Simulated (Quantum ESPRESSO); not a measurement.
Runs of Quantum ESPRESSO 7.5 on ThSi2. It takes space group P6/mmm (No. 191, hexagonal). The conventional cell has a = 3.985 Å, b = 3.985 Å, c = 4.220 Å, α = 90.00°, β = 90.00°, γ = 120.00°. Around Th (site symmetry 6/mmm) lie 12 Si at 3.12 Å. Si (site symmetry -6m2) has 3 Si at 2.30 Å as nearest neighbours. 

```csv
task,level,potentials or basis,spin,cell,k mesh,cutoff (eV),most ionic steps,forc conv thr,etot conv thr,ion dynamics,cell dynamics,mesh quality,gap on the mesh (eV),pressure (GPa)
relaxation of cell and atoms,PW86PBE,unnamed-code NC SR PBE actinides with PseudoDojo,off,relaxed to 0.3 kbar,8 × 8 × 6,952,40,0.0004 Ry/bohr,1e-05 Ry,bfgs,bfgs,not flagged,none,0.0
band structure,rev-vdW-DF2,unnamed-code NC SR PBE actinides with PseudoDojo,off,as given,8 × 8 × 6,952,-,-,-,-,-,not flagged,none,(a)
single point,PBE,unnamed-code NC SR PBE actinides with PseudoDojo,off,as given,4 × 4 × 4,952,-,-,-,-,-,coarse,none,7.6
band structure,PBEsol,unnamed-code NC FR PBE actinides with PseudoDojo,"SOC, no magnetisation",as given,8 × 8 × 6,966,-,-,-,-,-,not flagged,none,3.8
```

Alike in all rows: smearing fermi-dirac 0.05 eV.

Question: Fill in the values left out.

Answer: (a) 6.5.

Caveats: some runs use coarse meshes; the potentials were made for another functional, which shifts forces and pressure (some runs); spin-orbit coupling is left out, which moves the levels of the heavy elements (some runs); some levels on the path didn't converge (some runs).

A k mesh can miss the band edges, and rows without SOC leave out spin-orbit coupling on Th.

A gap of «none» marks a metal or a gap under the smearing width.

Wall-clock times with 3 atoms in the input: PBE single point, 13 s; rev-vdW-DF2 band structure, 3 min; PW86PBE cell relaxation, 5.3 min; PBEsol band structure with spin-orbit coupling, 11 min. They ran on 2 MPI ranks of Arm Neoverse V1. Each time covers all that its run computed. The hosts were shared with other jobs.
